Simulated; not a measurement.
Geometry optimisation: input, command and trajectory.

```yaml
crystal:
  lattice:
    - [5.2499597109, 0.0, 0.0]
    - [-2.6249798555, 4.5465984785, 0.0]
    - [0.0, 0.0, 4.2012212465]
  atoms:
    - { symbol: Ni, position: [0.8405288257, 0.6810576515, 0.25] }
    - { symbol: Ni, position: [0.1594711743, 0.8405288257, 0.75] }
    - { symbol: Ni, position: [0.3189423485, 0.1594711743, 0.25] }
    - { symbol: Ni, position: [0.1594711743, 0.3189423485, 0.75] }
    - { symbol: Ni, position: [0.8405288257, 0.1594711743, 0.25] }
    - { symbol: Ni, position: [0.6810576515, 0.8405288257, 0.75] }
    - { symbol: Sn, position: [0.3333333333, 0.6666666667, 0.25] }
    - { symbol: Sn, position: [0.6666666667, 0.3333333333, 0.75] }
basis:
  ecutwfc: 500
kpoints:
  mp_grid: { grid: [12, 12, 8] }
hamiltonian:
  xc: r2scan
scf:
  occupations: { method: gaussian, width: 0.1 }
output:
  forces: true
  stress: true
  eigenvalues: true
  write_density: true
  write_potential: true
  elf: true
  volumetric_format: npy
relax:
  adjacent_minimum: "off"
  f_tol: 0.005
  max_steps: 80
  cell: { stress_tol: 0.05 }
```

```bash
dft run input.yaml --threads 2 --pin off --max-ram 5120MiB --backend cpu --events-out ev --progress --plain --runs-dir out
```

Computed with an electronic-structure code, DFT r2SCAN, scalar-relativistic, plane waves, PAW.

Of 4 frames 3 are shown, positions in Å and forces in eV/Å; the SCF threshold varies from step to step. Steps run on the plane waves of an earlier cell, with a Pulay correction in the pressure. The basis is chosen afresh for the last frame, the zero of the energies, and at times for earlier ones too; energy and pressure step there, also at an unchanged geometry. Spin polarisation was left out; whether the Ni atoms would carry moments isn't shown by this run.

```xyz
8
Lattice="5.2500 0.0000 0.0000 -2.6250 4.5466 0.0000 0.0000 0.0000 4.2012" Properties=species:S:1:pos:R:3:forces:R:3 pbc="T T T" step=1 free_energy_over_end_meV_per_atom=0.03 pressure_GPa=-0.04
Ni    2.6250    3.0965    1.0503    0.0000    0.0096    0.0000
Ni   -1.3692    3.8215    3.1509   -0.0083    0.0048    0.0000
Ni    1.2558    0.7251    1.0503   -0.0083   -0.0048    0.0000
Ni    0.0000    1.4501    3.1509    0.0000   -0.0096    0.0000
Ni    3.9941    0.7251    1.0503    0.0083   -0.0048    0.0000
Ni    1.3692    3.8215    3.1509    0.0083    0.0048    0.0000
Sn    0.0000    3.0311    1.0503    0.0000    0.0000    0.0000
Sn    2.6250    1.5155    3.1509    0.0000    0.0000    0.0000
8
Lattice="5.2472 0.0000 0.0000 -2.6236 4.5442 0.0000 0.0000 0.0000 4.2048" Properties=species:S:1:pos:R:3:forces:R:3 pbc="T T T" step=2 free_energy_over_end_meV_per_atom=0.00 pressure_GPa=0.00
Ni    2.6236    3.0950    1.0512    0.0000    0.0049    0.0000
Ni   -1.3685    3.8196    3.1536   -0.0042    0.0024    0.0000
Ni    1.2551    0.7246    1.0512   -0.0042   -0.0024    0.0000
Ni    0.0000    1.4492    3.1536    0.0000   -0.0049    0.0000
Ni    3.9921    0.7246    1.0512    0.0042   -0.0024    0.0000
Ni    1.3685    3.8196    3.1536    0.0042    0.0024    0.0000
Sn    0.0000    3.0295    1.0512    0.0000    0.0000    0.0000
Sn    2.6236    1.5147    3.1536    0.0000    0.0000    0.0000
8
Lattice="5.2454 0.0000 0.0000 -2.6227 4.5426 0.0000 0.0000 0.0000 4.2078" Properties=species:S:1:pos:R:3:forces:R:3 pbc="T T T" step=4 free_energy_over_end_meV_per_atom=0.00 pressure_GPa=-0.01
Ni    2.6227    3.0941    1.0520    0.0000   -0.0005    0.0000
Ni   -1.3682    3.8184    3.1559    0.0004   -0.0002    0.0000
Ni    1.2545    0.7243    1.0520    0.0004    0.0002    0.0000
Ni    0.0000    1.4485    3.1559    0.0000    0.0005    0.0000
Ni    3.9909    0.7243    1.0520   -0.0004    0.0002    0.0000
Ni    1.3682    3.8184    3.1559   -0.0004   -0.0002    0.0000
Sn    0.0000    3.0284    1.0520    0.0000    0.0000    0.0000
Sn    2.6227    1.5142    3.1559    0.0000    0.0000    0.0000
```

Time: 3.6 min on 2 threads of Arm Neoverse V2, on a shared host, peak memory 1.1 GiB.